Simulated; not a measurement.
A plane-wave DFT run (scalar-relativistic PAW potentials unless the input names others): input and command.

```yaml
crystal:
  lattice:
    - [6.5213, 0.0, 0.0]
    - [0.0, 5.3508, 0.0]
    - [-2.5629972917, 0.0, 8.4379352239]
  atoms:
    - { symbol: C, position: [0.71758, 0.96416, 0.09316] }
    - { symbol: C, position: [0.28242, 0.46416, 0.40684] }
    - { symbol: C, position: [0.28242, 0.03584, 0.90684] }
    - { symbol: C, position: [0.71758, 0.53584, 0.59316] }
    - { symbol: C, position: [0.67132, 0.16286, 0.99697] }
    - { symbol: C, position: [0.32868, 0.66286, 0.50303] }
    - { symbol: C, position: [0.32868, 0.83714, 0.00303] }
    - { symbol: C, position: [0.67132, 0.33714, 0.49697] }
    - { symbol: C, position: [0.54937, 0.78437, 0.10223] }
    - { symbol: C, position: [0.45063, 0.28437, 0.39777] }
    - { symbol: C, position: [0.45063, 0.21563, 0.89777] }
    - { symbol: C, position: [0.54937, 0.71563, 0.60223] }
    - { symbol: O, position: [0.59095, 0.59949, 0.18545] }
    - { symbol: O, position: [0.40905, 0.09949, 0.31455] }
    - { symbol: O, position: [0.40905, 0.40051, 0.81455] }
    - { symbol: O, position: [0.59095, 0.90051, 0.68545] }
    - { symbol: F, position: [0.91392, 0.91592, 0.18294] }
    - { symbol: F, position: [0.08608, 0.41592, 0.31706] }
    - { symbol: F, position: [0.08608, 0.08408, 0.81706] }
    - { symbol: F, position: [0.91392, 0.58408, 0.68294] }
    - { symbol: F, position: [0.81823, 0.32514, 0.9839] }
    - { symbol: F, position: [0.18177, 0.82514, 0.5161] }
    - { symbol: F, position: [0.18177, 0.67486, 0.0161] }
    - { symbol: F, position: [0.81823, 0.17486, 0.4839] }
basis:
  ecutwfc: 420
kpoints:
  mp_grid: { grid: [6, 6, 4] }
hamiltonian:
  xc: pbe
  dispersion: d3bj
scf:
  occupations: { method: tetrahedron }
  mixing: { algorithm: msr1, beta: 0.5 }
output:
  forces: true
  eigenvalues: true
  stress: true
```

```bash
dft run input.yaml --threads 4 --pin off --max-ram 9216MiB --backend cpu --events-out ev --progress --plain --runs-dir out
```

Abridged log:
```
Warning: output.forces, output.stress, relax.cell or npt_langevin: where a Kohn–Sham band that disperses or a degenerate level is filled in part under the method tetrahedron, the forces or the stress that this run publishes need not agree with its energy (scf.occupations.method in the input reference, under Limitations); prefer a smearing scheme for the forces or the stress
Pseudopotentials: kind: paw
Pseudopotential: C, paw, valence charge 4, recommended cutoff 420 eV (normal)
Pseudopotential: O, paw, valence charge 6, recommended cutoff 420 eV (normal)
Pseudopotential: F, paw, valence charge 7, recommended cutoff 420 eV (normal)
Functional definition: PBE
Crystal: 24 atoms, lattice volume = 294.435 Å³
Basis set: ecut = 420 eV, 5737 PW (Γ), exchange–correlation on 90×72×120 points (8 copies of the dense FFT grid, shifted against one another)
Bands: 88, of which v1, the nominal top of the filled ones, is band 64 counted from 1 (63 counted from 0)
Symmetry: 4 space group operations
Space group: P21/c (ITA 14), of the structure as read, at distance tolerance 6.7e-5 Å
k-points: 56 of 144
Initial density: superposition of atomic densities (neutral atoms: chi_scale 0, normalization atom), corrected by the library's trained network
Initial wavefunctions: pseudopotential atomic-orbital guess
Functional: x = pbe(κ = 0.804, μ = 0.21951497), c = pbe(β = 0.06672455)
SCF iter   1: F=—  HF=-11735.376911 eV  |F-HF|=—  |Δ(HF+E_count)|=         —  Δρ=7.84e-3  dr2=1.80e-1  ethr=1.77e-3  ⟨swp⟩=6.0  Hψ=19981  notcnv=0  defer=466
SCF iter   2: F=—  HF=-11735.340243 eV  |F-HF|=—  |Δ(HF+E_count)|=   3.67e-2  Δρ=3.29e-3  dr2=2.16e-2  ethr=1.41e-4  ⟨swp⟩=2.5  Hψ=9339  notcnv=0  defer=893
SCF iter   3: F=—  HF=-11735.340231 eV  |F-HF|=—  |Δ(HF+E_count)|=   1.24e-5  Δρ=1.66e-3  dr2=5.47e-3  ethr=1.69e-5  ⟨swp⟩=2.7  Hψ=6223  notcnv=0  defer=893
SCF iter   4: F=—  HF=-11735.340530 eV  |F-HF|=—  |Δ(HF+E_count)|=   2.99e-4  Δρ=5.30e-4  dr2=7.43e-4  ethr=4.28e-6  ⟨swp⟩=2.0  Hψ=7622  notcnv=0  defer=893
SCF iter   5: F=—  HF=-11735.340670 eV  |F-HF|=—  |Δ(HF+E_count)|=   1.41e-4  Δρ=1.49e-4  dr2=4.67e-5  ethr=5.81e-7  ⟨swp⟩=2.8  Hψ=7465  notcnv=0  defer=893
SCF iter   6: F=—  HF=-11735.340716 eV  |F-HF|=—  |Δ(HF+E_count)|=   4.60e-5  Δρ=8.30e-5  dr2=1.50e-5  ethr=3.65e-8  ⟨swp⟩=2.9  Hψ=8118  notcnv=0  defer=893
SCF iter   7: F=—  HF=-11735.340719 eV  |F-HF|=—  |Δ(HF+E_count)|=   2.20e-6  Δρ=1.19e-5  dr2=3.85e-7  ethr=1.17e-8  ⟨swp⟩=2.9  Hψ=6863  notcnv=0  defer=893
SCF iter   8: F=-11735.340719 eV  HF=-11735.340719 eV  |F-HF|=3.66e-8  |Δ(HF+E_count)|=   3.40e-7  Δρ=6.31e-6  dr2=7.46e-8  ethr=7.81e-11  ⟨swp⟩=10.3  Hψ=22566  notcnv=0
SCF 1 converged in 8 iterations: F = -11735.340719 eV  dr2 = 7.46e-8
SCF converged after 8 iterations
Stability not checked: this state was not tested for a lower state beside it, because cold or Methfessel-Paxton smearing, or corrected tetrahedra, fill the levels in a way that the test cannot read (fill_not_monotonic; see scf.lower_state_search)
Free energy (F): -11735.340719 eV
Harris-Foulkes:  -11735.340719 eV  (|F-HF|=3.66e-8)
Internal energy: -11735.340719 eV  (E = F + TS)
E sigma→0 (E₀):  -11735.340719 eV
Fermi energy:    1.163317 eV
  E_disp       = -1.812884  (pairwise vdW)
--- Forces (eV/Å), atoms counted from 1 ---
  atom   1  C     -0.03621825    -0.22331010     0.14842273
  atom   2  C      0.03621825    -0.22331010    -0.14842273
  atom   3  C      0.03621825     0.22331010    -0.14842273
  atom   4  C     -0.03621825     0.22331010     0.14842273
  atom   5  C     -0.04067146     0.27710302    -0.21169606
  atom   6  C      0.04067146     0.27710302     0.21169606
  atom   7  C      0.04067146    -0.27710302     0.21169606
  atom   8  C     -0.04067146    -0.27710302    -0.21169606
  atom   9  C      0.04366052     0.45674405    -0.29788286
  atom  10  C     -0.04366052     0.45674405     0.29788286
  atom  11  C     -0.04366052    -0.45674405     0.29788286
  atom  12  C      0.04366052    -0.45674405    -0.29788286
  atom  13  O      0.03869453    -0.60828853     0.44059643
  atom  14  O     -0.03869453    -0.60828853    -0.44059643
  atom  15  O     -0.03869453     0.60828853    -0.44059643
  atom  16  O      0.03869453     0.60828853     0.44059643
  atom  17  F      0.13582841    -0.05859357     0.12064542
  atom  18  F     -0.13582841    -0.05859357    -0.12064542
  atom  19  F     -0.13582841     0.05859357    -0.12064542
  atom  20  F      0.13582841     0.05859357     0.12064542
  atom  21  F      0.17175903     0.10204156    -0.00812646
  atom  22  F     -0.17175903     0.10204156     0.00812646
  atom  23  F     -0.17175903    -0.10204156     0.00812646
  atom  24  F      0.17175903    -0.10204156    -0.00812646
--- Stress (GPa, compression-positive) ---
        1.806527       0.000000       0.514206
        0.000000       3.203384       0.000000
        0.514213       0.000000       2.008641
  P = ⅓ Tr σ = 2.3395 GPa (23.395 kbar)
```

Apart from outputs and empty bands, the input differs from a reference run on usual settings in scf.mixing.algorithm: not typed → "msr1"; scf.mixing.beta: not typed → 0.5; scf.occupations.width: 0.02 → not typed; scf.occupations.method: "gaussian" → "tetrahedron". The reference, at the same geometry (not necessarily relaxed), gave pressure 2.34 GPa, largest force 0.752 eV/Å, gap on the mesh 1.73 eV. This run converged in 8 SCF iterations (reference: 8) with an energy at zero smearing within 0.01 meV/atom of the reference's, pressure 2.34 GPa, largest force 0.752 eV/Å, gap on the mesh 1.73 eV.

It took 21 s on 4 threads of Intel(R) Xeon(R) Platinum 8375C CPU @ 2.90GHz (Ice Lake), with other jobs on the host, peak memory 1.5 GiB.